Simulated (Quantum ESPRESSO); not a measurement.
**TiAs under changes of volume**

One of the cells (17.663 Å³/atom); the others are scaled copies at fixed shape and fractional positions:

```
CELL_PARAMETERS angstrom
3.68019 0.00000 0.00000
-1.84009 3.18714 0.00000
0.00000 0.00000 6.02367
ATOMIC_POSITIONS crystal
As 0.33333 0.66667 0.25000
As 0.66667 0.33333 0.75000
Ti 0.00000 0.00000 0.00000
Ti 0.00000 0.00000 0.50000
```

The cell is a database's computed one.

```yaml
Program: Quantum ESPRESSO 7.5
Functional: LDA
Potentials_or_basis: GBRV 1.5 LDA
Cutoff: 612 eV
Density_cutoff: 4898 eV
k_mesh: 8 × 8 × 5
Occupations: fermi-dirac, width 0.05 eV
Spin: no spin polarisation
```

```tsv
volume (Å³/atom)	energy over the lowest point (meV/atom)	pressure (GPa)
16.603	0.14	1.5
16.957	0.00	-1.4
17.310	5.96	-4.0
17.663	17.34	-6.3
18.017	?	?
18.370	54.17	-10.3
18.723	78.64	-11.9
```

Q: What does the run at 18.017 Å³/atom give?

A: Energy over the lowest point 33.58 meV/atom; pressure -8.4 GPa.

Worked out: A Birch-Murnaghan fit of order 3 (a polynomial in V^(-2/3)) to the other rows has its minimum at 16.79 Å³/atom with B0 = V·E''(V) = 138 GPa and B' = 4.3 at fixed shape and positions, which overstates the stiffness. It gives 33.61 meV/atom at 18.017 Å³/atom, against the run's 33.58, and -dE/dV = -8.4 GPa, against -8.4.

Energies are extrapolated to zero smearing.

Cost: 7 timed runs behind this (LDA single point; inputs of 4 atoms) took 20 to 23 s of wall time each (median 22 s), on 2 MPI ranks of Arm Neoverse V2. Launch command: `OMP_NUM_THREADS=1 mpirun -n 2 pw.x -nk 2 -in pw.in > pw.out`. The hosts were shared, so the times are rough.
